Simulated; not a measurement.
# MnSe: a single-point run

Aim: a sound single-point run of MnSe. The structure is shown as the input types it.

The COD entry's cell or inner coordinates are ideal or old and differ from later refinements, so a difference from it is no clean test against experiment.

Computed with an electronic-structure code (DFT, PBE, all-electron LAPW, scalar-relativistic, unless a step's input says otherwise).

### 1 The structure to begin with

Symmetry: Fm-3m, No. 225, cubic system. Conventional cell: a = 10.280 Å, b = 10.280 Å, c = 10.280 Å, α = 90.00°, β = 90.00°, γ = 90.00°.

Structure file:

```xyz
4
Lattice="0.0000 5.1401 5.1401 -5.1401 5.1401 0.0000 -5.1401 -5.1401 10.2801" Properties=species:S:1:pos:R:3 pbc="T T T"
Mn    0.0000    0.0000    0.0000
Mn   -5.1401    0.0000    5.1401
Se   -5.1401    0.0000   10.2801
Se   -5.1401    5.1401    5.1401
```

### 2 The calculation

File input.yaml:

```yaml
crystal:
  lattice:
    - [0.0, 5.14005499, 5.14005499]
    - [-5.14005499, 5.14005499, 0.0]
    - [-5.14005499, -5.14005499, 10.28010998]
  atoms:
    - { symbol: Mn, position: [0.0, 0.0, 0.0], spin: 4.0 }
    - { symbol: Mn, position: [0.0, 0.5, 0.5], spin: -4.0 }
    - { symbol: Se, position: [0.5, 0.25, 0.75] }
    - { symbol: Se, position: [0.5, 0.75, 0.25] }
magnetization:
  spin_polarized: true
kpoints:
  mp_grid: { grid: [10, 10, 10] }
scf:
  occupations: { method: fermi_dirac, width: 0.03 }
  lower_state_search: "off"
  max_iter: 80
hamiltonian:
  xc: pbe
  pseudopotentials: { kind: all_electron, lapw: { basis_error: 0.0005 } }
output:
  forces: true
  stress: true
  eigenvalues: true
  populations: true
```

On the command line:

```console
dft run input.yaml --threads 2 --pin off --max-ram 6144MiB --backend cpu --events-out ev --progress --plain --runs-dir out
```

Q: Will this input give a usable result? If not, why, and what should change?

This run ends as converged. Convergence says nothing about whether the input makes sense.

Lengths in bohr were typed where ångström are read, so every distance is 1.89 times too long and the bonds are broken. The shortest distance in the input is 5.14 Å, between atoms 1 (Mn) and 3 (Se).

The cure: convert the lengths to the unit that the input reads.

Cost: two timed runs behind this (inputs of 4 atoms) took 30 s of wall time each, on 2 threads of AMD EPYC 9R45 (Zen 5). The hosts were shared, and the program was a development build.
